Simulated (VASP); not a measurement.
# HCl (I4mm) in VASP: further runs, part 2 of 2

VASP 6.6.1. Earlier steps stand in the parts before.

**3. Single point, PBE+D3(BJ) (all H atoms moved +0.062 Å, as atom 1 along Cartesian [0 0 1])**

INCAR

```
  PREC = Accurate
  ENCUT = 520
  EDIFF = 1E-6
  ISMEAR = 0
  SIGMA = 0.15
  LREAL = F
  LASPH = T
  NELM = 100
  ALGO = Fast
  ISIF = 2
  LWAVE = F
  LCHARG = F
  GGA = PE
  IVDW = 12
  NBANDS = 11
```

KPOINTS

```
Automatic mesh
0
Gamma
  16 16 16
```

POSCAR

```
HCl
1.0
    0.0000000000      2.7375000000      2.7375000000
    2.7375000000      0.0000000000      2.7375000000
    2.7375000000      2.7375000000      0.0000000000
H Cl
1 1
Direct
    0.0114155251      0.0114155251     -0.0114155251
    0.5000000000      0.5000000000      0.5000000000
```

Potentials or basis: VASP PAW PBE potentials, release 64 (H, Cl).

Launch:

```console
> cat potpaw_PBE.64/H/POTCAR potpaw_PBE.64/Cl/POTCAR > POTCAR
> mpirun -np 1 vasp_std > vasp.out
```

OUTCAR:

```text
PREC = Accurate
   ENCUT = 520
   EDIFF = 1E-6
   ISMEAR = 0
   LREAL = F
   LASPH = T
   NELM = 100
   ISIF = 2
   GGA = PE
   IVDW = 12
 IVDW          = 12

 ion  position               nearest neighbor table
   1  0.011  0.011  0.989-
   2  0.500  0.500  0.500-

  LATTYP: Found a face centered cubic cell.
 ALAT       =     5.4750000000

  Lattice vectors:

 A1 = (   0.0000000000,   2.7375000000,   2.7375000000)
 A2 = (   2.7375000000,   0.0000000000,   2.7375000000)
 A3 = (   2.7375000000,   2.7375000000,   0.0000000000)

Analysis of symmetry for initial positions (statically):
=====================================================================
 Subroutine PRICEL returns:
 Original cell was already a primitive cell.

 Routine SETGRP: Setting up the symmetry group for a
 face centered cubic supercell.

 Subroutine GETGRP returns: Found  8 space group operations
 (whereof  8 operations were pure point group operations)
 out of a pool of 48 trial point group operations.

The static configuration has the point symmetry C_4v.

Analysis of symmetry for dynamics (positions and initial velocities):
[... 174 lines left out ...]
      4      -2.3047      1.81037
      5      -2.2705      1.67746
      6       9.2807      0.00000
      7      10.4561      0.00000
      8      10.4561      0.00000
      9      10.4649      0.00000
     10      12.7441      0.00000
     11      12.7612      0.00000
[... 309 lines left out ...]
 k-point    24 :       0.5000    0.0625    0.0000
  band No.  band energies     occupation
      1     -14.9715      2.00000
      2      -5.1680      2.00000
      3      -2.5381      1.99955
      4      -2.4979      1.99827
      5      -0.0878      0.00000
      6       6.0339      0.00000
      7       9.0773      0.00000
      8       9.1714      0.00000
      9      12.1995      0.00000
     10      14.6662      0.00000
     11      14.7943      0.00000

 [... further k-points ...]

------------------------ aborting loop because EDIFF is reached ----------------------------------------

 Edisp (eV)   -0.20429

 E8    (eV) :    -0.0610

  FORCE on cell =-STRESS in cart. coord.  units (eV):
  Direction    XX          YY          ZZ          XY          YZ          ZX
  --------------------------------------------------------------------------------------
  -------------------------------------------------------------------------------------
  Total      -2.49561    -2.49561    -2.55465     0.00000    -0.00000     0.00000
  in kB     -97.45312   -97.45312   -99.75854     0.00000    -0.00000     0.00000
  external pressure =      -98.22 kB  Pullay stress =        0.00 kB

 VOLUME and BASIS-vectors are now :
 -----------------------------------------------------------------------------
  energy-cutoff  :      520.00
  volume of cell :       41.03
      direct lattice vectors                 reciprocal lattice vectors
     0.000000000  2.737500000  2.737500000    -0.182648402  0.182648402  0.182648402
     2.737500000  0.000000000  2.737500000     0.182648402 -0.182648402  0.182648402
     2.737500000  2.737500000  0.000000000     0.182648402  0.182648402 -0.182648402

 POSITION                                       TOTAL-FORCE (eV/Angst)
 -----------------------------------------------------------------------------------
      2.73750      2.73750      0.06250         0.000000      0.000000      0.234146
      2.73750      2.73750      2.73750         0.000000      0.000000     -0.234146
 -----------------------------------------------------------------------------------
    total drift:                                0.000000      0.000000     -0.000116

  FREE ENERGIE OF THE ION-ELECTRON SYSTEM (eV)
  ---------------------------------------------------
  free  energy   TOTEN  =        -3.0821978392 eV

  energy  without entropy=       -3.0789786354  energy(sigma->0) =       -3.08058824
```

stdout:

```text
POSCAR found type information on POSCAR H Cl
 POSCAR found :  2 types and       2 ions
 scaLAPACK will be used
 LDA part: xc-table for (Slater+PW92), standard interpolation
 POSCAR, INCAR and KPOINTS ok, starting setup
 FFT: planning ... GRIDC
 FFT: planning ... GRID_SOFT
 FFT: planning ... GRID
 WAVECAR not read
 entering main loop
```

It took 71 s on 1 thread of Intel Xeon 6975P-C (Granite Rapids), shared host; peak memory 0.27 GiB.

What came out:

| Property | Result |
| --- | --- |
| Free energy | -3.0822 eV |
| Pressure | -9.8 GPa |
| Largest force | 0.234 eV/Å |
| Band gap on the k mesh | none (metal or under the smearing width) |
| Dispersion energy per atom | -0.102 eV |

Forces in eV/Å, atoms in the order of the input:
```
H    0.000  0.000  0.234
Cl   0.000  0.000 -0.234
```

Caveat: pairwise dispersion overbinds metals, which lowers pressure and volume.

**4. Single point, PBE+D3(BJ) (all H atoms moved +0.087 Å, as atom 1 along Cartesian [0 0 1])**

INCAR

```
SYSTEM = HCl
PREC = Accurate
ENCUT = 520
EDIFF = 1E-6
ISMEAR = 0
SIGMA = 0.15
LREAL = .FALSE.
LASPH = .TRUE.
NELM = 100
ALGO = Fast
ISIF = 2
LWAVE = .FALSE.
LCHARG = .FALSE.
GGA = PE
IVDW = 12
NBANDS = 11
```

KPOINTS

```
Automatic mesh
0
G
  16 16 16
  0 0 0
```

Changes to POSCAR since step 3:

```diff
@@ -8,3 +8,3 @@
 Direct
-    0.0114155251      0.0114155251     -0.0114155251
+    0.0159817352      0.0159817352     -0.0159817352
     0.5000000000      0.5000000000      0.5000000000
```

Launch:

```console
> cat potpaw_PBE.64/H/POTCAR potpaw_PBE.64/Cl/POTCAR > POTCAR
> mpirun -np 1 vasp_std > vasp.out
```

It took 70 s on 1 thread of Intel Xeon 6975P-C (Granite Rapids), shared host; peak memory 0.27 GiB.

It converged, with:

```yaml
Free_energy: -3.0892 eV
Pressure: -9.8 GPa
Largest_force: 0.328 eV/Å
Band_gap_on_the_k_mesh: none (metal or under the smearing width)
Dispersion_energy_per_atom: -0.102 eV
```

Forces in eV/Å, atoms in the order of the input:
```
H    0.000  0.000  0.328
Cl   0.000  0.000 -0.328
```

Stress tensor (GPa, compression positive):
```
 -9.68   0.00   0.00
  0.00  -9.68   0.00
  0.00   0.00 -10.13
```

Levels at points of the mesh, in eV from the Fermi level:
```tsv
k point	band 1	band 2	band 3	band 4	band 5	band 6	band 7	band 8	band 9
(0.00, 0.00, 0.00)	-13.18	-0.33	-0.14	-0.14	-0.08	11.44	12.61	12.61	12.63
(0.50, 0.00, 0.00)	-12.81	-3.05	-0.32	-0.32	2.14	8.07	11.24	11.25	14.40
(0.50, 0.50, 0.00)	-12.72	-1.87	-0.76	-0.76	-0.22	9.58	12.18	14.92	15.04
(0.00, 0.50, 0.50)	-12.72	-1.82	-0.82	-0.76	-0.20	9.56	12.21	14.58	15.05
```

Caveat: pairwise dispersion overbinds metals, which lowers pressure and volume.

**5. Summary**

```tsv
cell	gap on the mesh (eV)	pressure (GPa)	largest force (eV/Å)
all H atoms moved +0.025 Å, as atom 1 along Cartesian [0 0 1]	none	-9.8	0.09
all H atoms moved +0.062 Å, as atom 1 along Cartesian [0 0 1]	none	-9.8	0.23
all H atoms moved +0.087 Å, as atom 1 along Cartesian [0 0 1]	none	-9.8	0.33
```

Alike in all rows: task single point; level PBE+D3(BJ); potentials or basis VASP PAW PBE potentials, release 64 (H, Cl); no spin polarisation; k mesh 16 × 16 × 16; cutoff (eV) 520; smearing gaussian 0.15 eV.

Caveats: pairwise dispersion overbinds metals, which lowers pressure and volume.

Total energies depend on the potentials used, so only differences within one code and one set of settings carry meaning.
